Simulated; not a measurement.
Write the native input for the program that does the following.

```yaml
Task: band structure
Functional: r2SCAN
Potentials_or_basis: built-in PAW
Cutoff: "500 eV (not typed: the program's choice for these potentials)"
k_mesh: 6 × 6 × 6
Occupations: fermi-dirac, width 0.05 eV
Spin: spin-orbit coupling, no magnetisation
Path: "[[\"G\", \"X\", \"M\", \"G\", \"R\", \"X\"], [\"M\", \"R\"]]"
Points_for_each_segment_of_the_path: 14
```

The system is ZrPbO3.

```
CELL_PARAMETERS angstrom
4.20893 0.00000 0.00000
0.00000 4.20893 0.00000
0.00000 0.00000 4.20893
ATOMIC_POSITIONS crystal
Pb 0.50000 0.50000 0.50000
Zr 0.00000 0.00000 0.00000
O 0.00000 0.50000 0.00000
O 0.00000 0.00000 0.50000
O 0.50000 0.00000 0.00000
```

The cell is a database's computed one.

These files were run (other wordings do the same):

input.yaml

```yaml
crystal:
  lattice:
    - [4.208933, 0.0, 0.0]
    - [0.0, 4.208933, 0.0]
    - [0.0, 0.0, 4.208933]
  atoms:
    - { symbol: Pb, position: [0.5, 0.5, 0.5] }
    - { symbol: Zr, position: [0.0, 0.0, 0.0] }
    - { symbol: O, position: [0.0, 0.5, 0.0] }
    - { symbol: O, position: [0.0, 0.0, 0.5] }
    - { symbol: O, position: [0.5, 0.0, 0.0] }
hamiltonian:
  xc: r2scan
  pseudopotentials: { kind: paw_fr }
magnetization:
  noncollinear: true
  spin_orbit: true
kpoints:
  mp_grid: { grid: [6, 6, 6] }
  band_path:
    path:
      - [[0.0, 0.0, 0.0], [0.0, 0.5, 0.0], [0.5, 0.5, 0.0], [0.0, 0.0, 0.0], [0.5, 0.5, 0.5], [0.0, 0.5, 0.0]]
      - [[0.5, 0.5, 0.0], [0.5, 0.5, 0.5]]
    npoints: 14
scf:
  occupations: { method: fermi_dirac, width: 0.05 }
  n_extra_bands: 12
output:
  forces: true
  stress: true
  eigenvalues: true
  fatbands: false
```

Potentials or basis: built-in PAW.

Launch:

```sh
$ dft run input.yaml --threads 2 --pin off --max-ram 5632MiB --backend cpu --events-out ev --progress --plain --runs-dir out
```

Results of the run:

```
Pressure                : -5.6 GPa
Band gap on the k mesh  : 2.36 eV, indirect (least direct gap 2.46 eV)
Band gap along the path : 2.36 eV, indirect (least direct gap 2.46 eV)
```

Caveat: the PAW data sets come from PBE, with cores solved anew for the run's functional, which leaves a small shift of forces and pressure.

Wall time 41 s on 2 threads of Intel(R) Xeon(R) Platinum 8259CL CPU @ 2.50GHz (Skylake/Cascade Lake), with other jobs on the host, peak memory 0.96 GiB.
